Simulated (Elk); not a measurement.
# AgO: how far the settings move the result

Aim: repeat a run on AgO with other settings (mixtype 1) and see what moves. Methods of the runs shown: Elk.

Method: DFT, PBE, all-electron APW+lo, Dirac cores, scalar-relativistic bands, in Elk 11.2.3 with local patches.

## 1. Starting point

Symmetry: F-43m, No. 216, cubic system. The conventional cell has a = 4.816 Å, b = 4.816 Å, c = 4.816 Å, α = 90.00°, β = 90.00°, γ = 90.00°. Around Ag (site symmetry -43m) lie 4 O at 2.09 Å. O (site symmetry -43m) has 4 Ag at 2.09 Å in its first shell of neighbours.

Structure file:

```cif
data_structure
_symmetry_space_group_name_H-M 'P 1'
_symmetry_Int_Tables_number 1
_cell_length_a 4.8160
_cell_length_b 4.8160
_cell_length_c 4.8160
_cell_angle_alpha 90.000
_cell_angle_beta 90.000
_cell_angle_gamma 90.000
_cell_volume 111.70
loop_
_atom_site_label
_atom_site_type_symbol
_atom_site_fract_x
_atom_site_fract_y
_atom_site_fract_z
_atom_site_occupancy
Ag1 Ag 0.00000 0.00000 0.00000 1
Ag2 Ag 0.50000 0.50000 0.00000 1
Ag3 Ag 0.50000 0.00000 0.50000 1
Ag4 Ag 0.00000 0.50000 0.50000 1
O1 O 0.25000 0.25000 0.25000 1
O2 O 0.75000 0.75000 0.25000 1
O3 O 0.75000 0.25000 0.75000 1
O4 O 0.25000 0.75000 0.75000 1
```

Elk's input and logs are in atomic units (hartree, bohr).

Atoms are numbered in the order of the input: Ag1, Ag2, Ag3, Ag4, O5, O6, O7, O8.

## 2. Reference

elk.in

```
tasks
  0

xctype
  20

rgkmax
  7.0

gmaxvr
  12.0

lmaxapw
  8

lmaxo
  6

lmaxi
  3

nrmtscf
  1.5

nempty
  5

epspot
  1e-06

epsengy
  1e-05

maxscl
  120

lradstp
  4

swidth
  0.001

sppath
  './'

avec
  9.10092101620 0.00000000000 0.00000000000
  0.00000000000 9.10092101620 0.00000000000
  0.00000000000 0.00000000000 9.10092101620

atoms
  2
  'Ag.in'
  4
  0.000000000000 0.000000000000 0.000000000000   0.000 0.000 0.000
  0.500000000000 0.500000000000 0.000000000000   0.000 0.000 0.000
  0.500000000000 0.000000000000 0.500000000000   0.000 0.000 0.000
  0.000000000000 0.500000000000 0.500000000000   0.000 0.000 0.000
  'O.in'
  4
  0.250000000000 0.250000000000 0.250000000000   0.000 0.000 0.000
  0.750000000000 0.750000000000 0.250000000000   0.000 0.000 0.000
  0.750000000000 0.250000000000 0.750000000000   0.000 0.000 0.000
  0.250000000000 0.750000000000 0.750000000000   0.000 0.000 0.000

ngridk
  5 5 5
```

Elk's species files are used as shipped, but for the radius rmt:

```
Ag.in: 0.291730E-06    2.2100    45.2731    600    : rminsp, rmt, rmaxsp, nrmt
O.in: 0.707107E-06    1.5300    30.4661    300    : rminsp, rmt, rmaxsp, nrmt
```

Run with:

```bash
> OMP_NUM_THREADS=2 elk
```

The last loop of INFO.OUT:

```text
┌──────────────────┐
│ Loop number : 19 │
└──────────────────┘

Energies :
 Fermi                       :     0.19873652072859
 sum of occupied eigenvalues :     -12885.897707063
 electron kinetic            :      22554.516852195
 core electron kinetic       :      21700.575883337
 Coulomb                     :     -43492.369097736
 Coulomb potential           :     -34616.537345116
 nuclear-nuclear             :     -2422.7100584315
 electron-nuclear            :     -47576.969346167
 Hartree                     :      6507.3103068624
 Madelung                    :     -26184.100425178
 xc potential                :     -823.87721414251
 exchange                    :     -620.80150912974
 correlation                 :     -11.170542206294
 electron entropic           :    -0.11987000910936E-02
 total energy                :     -21569.825495577

Density of states at Fermi energy :    380.2343042
 (states/Hartree/unit cell)

Estimated indirect band gap :   0.1203096327E-02
 from k-point 12 to k-point 5
Estimated direct band gap   :   0.2930524469E-02
 at k-point 5

Charges :
 core                        :    120.0000000
 valence                     :    100.0000000
 interstitial                :    12.67064674
 muffin-tins (core leakage)
  species : 1 (Ag)
   atom 1                    :    44.98044400     ( -0.1039088009E-05)
   atom 2                    :    44.98044400     ( -0.1039088009E-05)
   atom 3                    :    44.98044400     ( -0.1039088009E-05)
   atom 4                    :    44.98044400     ( -0.1039088009E-05)
  species : 2 (O)
   atom 1                    :    6.851894319     ( -0.6581053587E-06)
   atom 2                    :    6.851894319     ( -0.6581053587E-06)
   atom 3                    :    6.851894319     ( -0.6581053587E-06)
   atom 4                    :    6.851894319     ( -0.6581053587E-06)
 total in muffin-tins        :    207.3293533
 total calculated charge     :    220.0025956
 total charge                :    220.0000000
 error                       :   0.2595564516E-02

┌──────────────────────────────┐
│ Self-consistent loop stopped │
└──────────────────────────────┘

Wrote STATE.OUT
```

Run time: 68 s. Hardware: 2 threads of Intel Xeon Platinum 8488C (Sapphire Rapids), shared host; peak memory 0.16 GiB.

In short: no gap.

## 3. With mixtype 1

Edit elk.in of step 2 so:

```diff
@@ -42,2 +42,5 @@
 
+mixtype
+  1
+
 sppath
```

Species files: radii unchanged.

Run with:

```bash
> OMP_NUM_THREADS=2 elk
```

stdout:

```text
┌─────────────────────────────────┐
│ Elk code version 11.2.3 started │
└─────────────────────────────────┘

Info(readinput): the functional depends on the density's gradient
 twice the muffin-tin radial points are taken where nrmtscf is not given

┌──────────────────┐
│ Current task : 0 │
└──────────────────┘

┌──────────────────┐
│ Elk code stopped │
└──────────────────┘
```

INFO.OUT:

```text
┌─────────────────────────┐
│ Elk code version 11.2.3 │
└─────────────────────────┘

All units are atomic (Hartree, Bohr, etc.)

┌─────────────────────────────────────────────────┐
│ Ground-state run starting from atomic densities │
└─────────────────────────────────────────────────┘

Lattice vectors :
   9.100921016       0.000000000       0.000000000
   0.000000000       9.100921016       0.000000000
   0.000000000       0.000000000       9.100921016

Reciprocal lattice vectors :
  0.6903900491       0.000000000       0.000000000
   0.000000000      0.6903900491       0.000000000
   0.000000000       0.000000000      0.6903900491

Unit cell volume      :    753.7998312
Brillouin zone volume :   0.3290664221

Muffin-tin inner radius fraction :   0.1000000000E-01

Nuclei treated as point charges

Species : 1 (Ag)
 parameters loaded from : Ag.in
 name : silver
 nuclear charge    :   -47.00000000
 electronic charge :    47.00000000
 atomic mass :    196631.6998
 muffin-tin radius :    2.210000000
 number of radial points in muffin-tin :    897
 inner part over the whole radius :   0.9641445703E-02
 number on inner part of muffin-tin    :    641
 approximate nuclear radius :   0.8648227117E-04
 number of mesh points to nuclear radius :    337
 atomic positions (lattice), magnetic fields (Cartesian) :
  1 :   0.00000000  0.00000000  0.00000000    0.00000000  0.00000000  0.00000000
  2 :   0.50000000  0.50000000  0.00000000    0.00000000  0.00000000  0.00000000
  3 :   0.50000000  0.00000000  0.50000000    0.00000000  0.00000000  0.00000000
  4 :   0.00000000  0.50000000  0.50000000    0.00000000  0.00000000  0.00000000

Species : 2 (O)
 parameters loaded from : O.in
 name : oxygen
 nuclear charge    :   -8.000000000
 electronic charge :    8.000000000
 atomic mass :    29165.12205
 muffin-tin radius :    1.530000000
 number of radial points in muffin-tin :    449
 inner part over the whole radius :   0.9230378597E-02
 number on inner part of muffin-tin    :    309
 approximate nuclear radius :   0.5115538663E-04
 number of mesh points to nuclear radius :    141
 atomic positions (lattice), magnetic fields (Cartesian) :
  1 :   0.25000000  0.25000000  0.25000000    0.00000000  0.00000000  0.00000000
  2 :   0.75000000  0.75000000  0.25000000    0.00000000  0.00000000  0.00000000
  3 :   0.75000000  0.25000000  0.75000000    0.00000000  0.00000000  0.00000000
  4 :   0.25000000  0.75000000  0.75000000    0.00000000  0.00000000  0.00000000

Total number of atoms per unit cell :    8
Total muffin-tin volume :    240.8627755
 ratio of muffin-tin to unit cell volume :   0.3195314798

Spin treatment :
 spin-unpolarised

Number of Bravais lattice symmetries :   48
Number of crystal symmetries         :   96
Crystal has no inversion symmetry
Complex Hermitian eigensolver will be used

k-point grid :      5     5     5
k-point offset :    0.000000000       0.000000000       0.000000000
k-point set is reduced with full crystal symmetry group
Total number of k-points :       14

Muffin-tin radius times maximum |G+k| :    7.000000000
 using average radius
Maximum |G+k| for APW functions       :    3.743315508
Maximum (1/2)|G+k|²                   :    7.006205496
Maximum |G| for potential and density :    12.00000000
Constant for pseudocharge density :    7
 order of it for each species :   14  14
 order of it for pair densities of each species (exact exchange by exxq0 0: 14) :   14   5
Radial integration step length :    4

G-vector grid sizes :     35    35    35
Number of G-vectors :    22119

Maximum angular momentum used for
 APW functions            :    8
 outer part of muffin-tin :    6
 inner part of muffin-tin :    3

Total nuclear charge    :   -220.0000000
Total core charge       :    120.0000000
Total valence charge    :    100.0000000
Total excess charge     :    0.000000000
Total electronic charge :    220.0000000

Effective Wigner radius, rₛ :   0.9352224322

Number of empty states         :     40
Total number of valence states :     91
Total number of core states    :    120

Third-order local-orbitals added for an l without core states : T
Total number of local-orbitals :    104

Exchange-correlation functional :     20     0     0
 Perdew-Burke-Ernzerhof, Phys. Rev. Lett. 77, 3865 (1996)
 gradient requirement :    1
 generalised gradient approximation (GGA)

Smearing type :    3
 Fermi-Dirac
Smearing width :   0.1000000000E-02
Effective electronic temperature (K) :    315.7750248

Mixing type :    1
 Adaptive linear mixing

Kohn-Sham potential initialised from atomic data

┌──────────────────────────────┐
│ Self-consistent loop started │
└──────────────────────────────┘

┌─────────────────┐
│ Loop number : 1 │
└─────────────────┘

Energies :
 Fermi                       :     0.80146765869671E-01
 sum of occupied eigenvalues :     -12905.301875968
 electron kinetic            :      22539.326755388
 core electron kinetic       :      21705.257928634
 Coulomb                     :     -43476.403385159
 Coulomb potential           :     -34648.211343022
 nuclear-nuclear             :     -2422.7100584315
 electron-nuclear            :     -47513.178751554
 Hartree                     :      6459.4854248267
 Madelung                    :     -26152.297713647
 xc potential                :     -796.41728833364
 exchange                    :     -620.22565702901
 correlation                 :     -11.127620799209
 electron entropic           :    -0.11960743919330E-02
 total energy                :     -21568.431103673

Density of states at Fermi energy :    365.4710578
 (states/Hartree/unit cell)

Estimated indirect band gap :   0.1137829138E-02
 from k-point 11 to k-point 5
Estimated direct band gap   :   0.2804424193E-02
 at k-point 5

Charges :
 core                        :    120.0000000
 valence                     :    100.0000000
 interstitial                :    12.58197574
 muffin-tins (core leakage)
  species : 1 (Ag)
   atom 1                    :    44.41037486     ( -0.1037530005E-05)
   atom 2                    :    44.41037486     ( -0.1037530005E-05)
   atom 3                    :    44.41037486     ( -0.1037530005E-05)
   atom 4                    :    44.41037486     ( -0.1037530005E-05)
  species : 2 (O)
   atom 1                    :    7.444131209     ( -0.6637040069E-06)
   atom 2                    :    7.444131209     ( -0.6637040069E-06)
   atom 3                    :    7.444131209     ( -0.6637040069E-06)
   atom 4                    :    7.444131209     ( -0.6637040069E-06)
 total in muffin-tins        :    207.4180243
 total calculated charge     :    220.0027334
 total charge                :    220.0000000
 error                       :   0.2733370508E-02

┌─────────────────┐
│ Loop number : 2 │
└─────────────────┘

Energies :
 Fermi                       :     0.84248641944804E-01
 sum of occupied eigenvalues :     -12908.050325844
 electron kinetic            :      22546.416834578
 core electron kinetic       :      21704.565476707
 Coulomb                     :     -43485.302709338
 Coulomb potential           :     -34636.516795048
 nuclear-nuclear             :     -2422.7100584315
 electron-nuclear            :     -47542.783311151
 Hartree                     :      6480.1906602447
 Madelung                    :     -26167.044311814
 xc potential                :     -817.95036537513
 exchange                    :     -620.52032464297
 correlation                 :     -11.145110905947
 electron entropic           :    -0.11582307559755E-02
 total energy                :     -21570.552468539

Density of states at Fermi energy :    361.0719260
 (states/Hartree/unit cell)

Estimated indirect band gap :   0.1272751662E-02
 from k-point 5 to k-point 13
Estimated direct band gap   :   0.7154702133E-02
 at k-point 13

Charges :
 core                        :    120.0000000
 valence                     :    100.0000000
 interstitial                :    12.63698253
 muffin-tins (core leakage)
  species : 1 (Ag)
   atom 1                    :    44.62831623     ( -0.1038917279E-05)
   atom 2                    :    44.62831623     ( -0.1038917279E-05)
   atom 3                    :    44.62831623     ( -0.1038917279E-05)
   atom 4                    :    44.62831623     ( -0.1038917279E-05)
  species : 2 (O)
   atom 1                    :    7.212438138     ( -0.6595410462E-06)
   atom 2                    :    7.212438138     ( -0.6595410462E-06)
   atom 3                    :    7.212438138     ( -0.6595410462E-06)
   atom 4                    :    7.212438138     ( -0.6595410462E-06)
 total in muffin-tins        :    207.3630175
 total calculated charge     :    220.0027728
 total charge                :    220.0000000
 error                       :   0.2772839856E-02

RMS change in Kohn-Sham potential (target) :   0.9312375176     (  0.1000000000E-05)
Absolute change in total energy (target)   :    2.121364866     (  0.1000000000E-04)

[... loops left out ...]

┌──────────────────┐
│ Loop number : 27 │
└──────────────────┘

Energies :
 Fermi                       :     0.19873652525300
 sum of occupied eigenvalues :     -12885.897693140
 electron kinetic            :      22554.516838695
 core electron kinetic       :      21700.575845231
 Coulomb                     :     -43492.369076842
 Coulomb potential           :     -34616.537324545
 nuclear-nuclear             :     -2422.7100584315
 electron-nuclear            :     -47576.969324407
 Hartree                     :      6507.3103059968
 Madelung                    :     -26184.100414570
 xc potential                :     -823.87720729088
 exchange                    :     -620.80150869089
 correlation                 :     -11.170542195086
 electron entropic           :    -0.11986999527304E-02
 total energy                :     -21569.825487733

Density of states at Fermi energy :    380.2342495
 (states/Hartree/unit cell)

Estimated indirect band gap :   0.1203096035E-02
 from k-point 12 to k-point 5
Estimated direct band gap   :   0.2930524064E-02
 at k-point 5

Charges :
 core                        :    120.0000000
 valence                     :    100.0000000
 interstitial                :    12.67064697
 muffin-tins (core leakage)
  species : 1 (Ag)
   atom 1                    :    44.98044396     ( -0.1039086623E-05)
   atom 2                    :    44.98044396     ( -0.1039086623E-05)
   atom 3                    :    44.98044396     ( -0.1039086623E-05)
   atom 4                    :    44.98044396     ( -0.1039086623E-05)
  species : 2 (O)
   atom 1                    :    6.851894295     ( -0.6581048706E-06)
   atom 2                    :    6.851894295     ( -0.6581048706E-06)
   atom 3                    :    6.851894295     ( -0.6581048706E-06)
   atom 4                    :    6.851894295     ( -0.6581048706E-06)
 total in muffin-tins        :    207.3293530
 total calculated charge     :    220.0025956
 total charge                :    220.0000000
 error                       :   0.2595563491E-02

RMS change in Kohn-Sham potential (target) :   0.8237106646E-06 (  0.1000000000E-05)
Absolute change in total energy (target)   :   0.3410277714E-06 (  0.1000000000E-04)

Convergence targets achieved

┌──────────────────┐
│ Loop number : 28 │
└──────────────────┘

Energies :
 Fermi                       :     0.19873651855207
 sum of occupied eigenvalues :     -12885.897702032
 electron kinetic            :      22554.516847784
 core electron kinetic       :      21700.575869248
 Coulomb                     :     -43492.369090560
 Coulomb potential           :     -34616.537336752
 nuclear-nuclear             :     -2422.7100584315
 electron-nuclear            :     -47576.969340048
 Hartree                     :      6507.3103079194
 Madelung                    :     -26184.100422184
 xc potential                :     -823.87721306379
 exchange                    :     -620.80150898561
 correlation                 :     -11.170542203175
 electron entropic           :    -0.11986999950247E-02
 total energy                :     -21569.825492664

Density of states at Fermi energy :    380.2342660
 (states/Hartree/unit cell)

Estimated indirect band gap :   0.1203096315E-02
 from k-point 12 to k-point 5
Estimated direct band gap   :   0.2930524669E-02
 at k-point 5

Charges :
 core                        :    120.0000000
 valence                     :    100.0000000
 interstitial                :    12.67064677
 muffin-tins (core leakage)
  species : 1 (Ag)
   atom 1                    :    44.98044401     ( -0.1039086335E-05)
   atom 2                    :    44.98044401     ( -0.1039086335E-05)
   atom 3                    :    44.98044401     ( -0.1039086335E-05)
   atom 4                    :    44.98044401     ( -0.1039086335E-05)
  species : 2 (O)
   atom 1                    :    6.851894294     ( -0.6581047467E-06)
   atom 2                    :    6.851894294     ( -0.6581047467E-06)
   atom 3                    :    6.851894294     ( -0.6581047467E-06)
   atom 4                    :    6.851894294     ( -0.6581047467E-06)
 total in muffin-tins        :    207.3293532
 total calculated charge     :    220.0025956
 total charge                :    220.0000000
 error                       :   0.2595564573E-02

┌──────────────────────────────┐
│ Self-consistent loop stopped │
└──────────────────────────────┘

Wrote STATE.OUT
```

It took 1.7 min on 2 threads of Intel Xeon Platinum 8488C (Sapphire Rapids), shared host; peak memory 0.15 GiB.

In short: no gap.

## 4. Side by side

```
            run  total energy (Ha)  sphere charge Ag1 (e)  sphere charge O5 (e)
reference (PBE)        -21569.8255                 44.980                 6.852
  changed (PBE)        -21569.8255                 44.980                 6.852
```

## 5. What came out

| quantity | value |
| --- | --- |
| change of total energy | +0.0 meV/atom |
| largest change of a sphere charge | under 0.001 e |
| gap | none → none |

What this shows: The total energy moves by +0.0 meV/atom. Sphere charges move by at most 0.001 e.
